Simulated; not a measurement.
Geometry optimisation: input, command and trajectory.

```yaml
crystal:
  lattice:
    - [0.0, 3.065, 3.065]
    - [3.065, 0.0, 3.065]
    - [3.065, 3.065, 0.0]
  atoms:
    - { symbol: Sn, position: [0.0, 0.0, 0.0] }
    - { symbol: Sb, position: [0.5, 0.5, 0.5] }
basis:
  ecutwfc: 420
kpoints:
  mp_grid: { grid: [12, 12, 12] }
hamiltonian:
  xc: pbe
scf:
  occupations: { method: gaussian, width: 0.1 }
output:
  forces: true
  stress: true
  eigenvalues: true
relax:
  adjacent_minimum: "off"
  f_tol: 0.005
  max_steps: 80
  cell: { stress_tol: 0.05 }
```

```bash
dft run input.yaml --threads 1 --pin off --max-ram 2560MiB --backend cpu --events-out ev --progress --plain --runs-dir out
```

All numbers below come from DFT PBE, scalar-relativistic, plane waves, PAW.

Of 4 frames 4 are shown, positions in Å and forces in eV/Å; the SCF threshold varies from step to step. Steps run on the plane waves of an earlier cell, with a Pulay correction in the pressure. The basis is chosen afresh for the last frame, the zero of the energies, and at times for earlier ones too; energy and pressure step there, also at an unchanged geometry.

```xyz
2
Lattice="0.0000 3.0650 3.0650 3.0650 0.0000 3.0650 3.0650 3.0650 0.0000" Properties=species:S:1:pos:R:3:forces:R:3 pbc="T T T" step=1 free_energy_over_end_meV_per_atom=3.93 pressure_GPa=1.56
Sn    0.0000    0.0000    0.0000    0.0000    0.0000    0.0000
Sb    3.0650    3.0650    3.0650    0.0000    0.0000    0.0000
2
Lattice="0.0000 3.1102 3.1102 3.1102 0.0000 3.1102 3.1102 3.1102 0.0000" Properties=species:S:1:pos:R:3:forces:R:3 pbc="T T T" step=2 free_energy_over_end_meV_per_atom=1.37 pressure_GPa=-0.76
Sn    0.0000    0.0000    0.0000    0.0000    0.0000    0.0000
Sb    3.1102    3.1102    3.1102    0.0000    0.0000    0.0000
2
Lattice="0.0000 3.0952 3.0952 3.0952 0.0000 3.0952 3.0952 3.0952 0.0000" Properties=species:S:1:pos:R:3:forces:R:3 pbc="T T T" step=3 free_energy_over_end_meV_per_atom=0.18 pressure_GPa=-0.04
Sn    0.0000    0.0000    0.0000    0.0000    0.0000    0.0000
Sb    3.0952    3.0952    3.0952    0.0000    0.0000    0.0000
2
Lattice="0.0000 3.0952 3.0952 3.0952 0.0000 3.0952 3.0952 3.0952 0.0000" Properties=species:S:1:pos:R:3:forces:R:3 pbc="T T T" step=4 free_energy_over_end_meV_per_atom=0.00 pressure_GPa=-0.05
Sn    0.0000    0.0000    0.0000    0.0000    0.0000    0.0000
Sb    3.0952    3.0952    3.0952    0.0000    0.0000    0.0000
```

It took 13 s on 1 thread of Intel(R) Xeon(R) Platinum 8375C CPU @ 2.90GHz (Ice Lake) (shared host), peak memory 0.53 GiB.